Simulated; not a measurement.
Al2O3:

```
Al O
1.0
     1.50084    0.86651    5.76671
    -1.50084    0.86651    5.76671
     0.00000   -1.73302    5.76671
Al O
2 3
Direct
  0.30674 0.30674 0.30674
  0.80706 0.80706 0.80706
  0.19349 0.19349 0.19349
  0.41788 0.41788 0.41788
  0.97183 0.97183 0.97183
```

Measurements of this composition are mostly on another form, of space group No. 167.

Base run:

```yaml
Program: an electronic-structure code
Functional: PBEsol
Potentials_or_basis: all-electron LAPW, scalar-relativistic
Cutoff: 439 eV (chosen from the basis error)
Basis_error_allowed: 0.002 eV/atom
k_mesh: 10 × 10 × 10
Occupations: fermi-dirac, width 0.05 eV
Spin: no spin polarisation
```

Its results: band gap on the k mesh 4.19 eV, direct; pressure 2.6 GPa; largest force 0.062 eV/Å.

**Question.** The run is repeated on the same cell with these changes: functional from PBEsol to r2SCAN. What comes out?

**Answer.** Band gap on the k mesh 5.10 eV, direct; pressure 0.8 GPa; largest force 0.020 eV/Å.

r2SCAN gives the wider gap, since meta-GGAs in the generalised Kohn-Sham scheme recover part of the derivative discontinuity.

Wall-clock times with 5 atoms in the input: PBEsol band structure, 17 s; r2SCAN band structure, 19 s. They ran on 4 threads of Intel Xeon 6975P-C (Granite Rapids). Each time covers all that its run computed. The hosts were shared with other jobs. The program was a development build.
